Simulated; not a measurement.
## CaMg2N2 (P-3m1)

The calculation used DFT PBE, scalar-relativistic, plane waves, PAW.

Settings: cutoff 420 eV, Γ-centred mesh 9×9×6 on the computed 5-atom cell, Gaussian smearing of 0.02 eV; no spin polarisation.

The structure is relaxed at this level of theory with its symmetry kept. Whether it is the stable form of this composition wasn't checked.

The structure is trigonal, space group P-3m1 (No. 164). Conventional cell: a = 3.555 Å, b = 3.555 Å, c = 6.117 Å, α = 90.00°, β = 90.00°, γ = 120.00°. Ca (site symmetry -3m) has 6 N at 2.62 Å and 6 Mg at 3.01 Å as nearest neighbours. Mg (site symmetry 3m) is surrounded by 4 N at 2.13 to 2.30 Å. Around N (site symmetry 3m) lie 4 Mg at 2.13 to 2.30 Å.

| Item | Value |
| --- | --- |
| Volume per atom | 90.4 bohr³ |
| Formation energy from the elements' standard states (uncorrected) | -0.782 eV/atom |
| Kohn–Sham band gap | 2.02 eV |
| Löwdin character of the top 1 eV of the valence band | N 2p 92 %, unprojected 7 % |
| Bader charges (e) | Ca (1 in the cell) 1.38, Mg (2 in the cell) 1.60, N (2 in the cell) -2.29 |

Cost: 4 timed runs behind this took 4 to 45 s of wall time each, on one thread (processor not recorded). For example: PBE single point, 45 s. The program was a development build.
